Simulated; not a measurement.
Space group Fm-3m (No. 225). a = 6.667 Å, b = 6.667 Å, c = 6.667 Å, α = 90.00°, β = 90.00°, γ = 90.00°
```json
{"atom": "Li", "site": "4b", "symmetry": "m-3m", "x": "0.5000", "y": "0.0000", "z": "0.0000"}
{"atom": "Li", "site": "8c", "symmetry": "-43m", "x": "0.2500", "y": "0.7500", "z": "0.7500"}
{"atom": "Pb", "site": "4a", "symmetry": "m-3m", "x": "0.0000", "y": "0.0000", "z": "0.0000"}
```

Equation of state of this Li$_{3}$Pb structure (not necessarily the ground state), with shape and atoms relaxed at each volume where symmetry leaves them free. It has no gap at any of these volumes. The calculation used DFT r2SCAN, scalar-relativistic, plane waves, PAW.

Settings: cutoff 500 eV, Γ-centred mesh 12×12×12 on the computed 4-atom cell, Gaussian smearing of 0.10 eV; no spin polarisation.

```csv
V (Å³/atom),E − E(largest V) (meV/atom),P (GPa)
16.300,14.71,4.46
16.855,1.72,3.09
17.411,-6.86,1.91
17.967,-11.66,0.89
18.522,-13.19,0.02
19.078,-11.90,-0.74
19.634,-8.18,-1.39
20.375,0.00,-2.12
```

**Question.** Fit a third-order Birch–Murnaghan equation to E(V).

**Answer.** V0 = 18.53 Å³/atom, B0 = 27 GPa, B0' = 3.9.

Spin-orbit coupling is left out, which matters for the bands of heavy elements.

Cost: 8 runs of about 2.2 core-minutes in all, on Arm Neoverse V2 (shared hosts).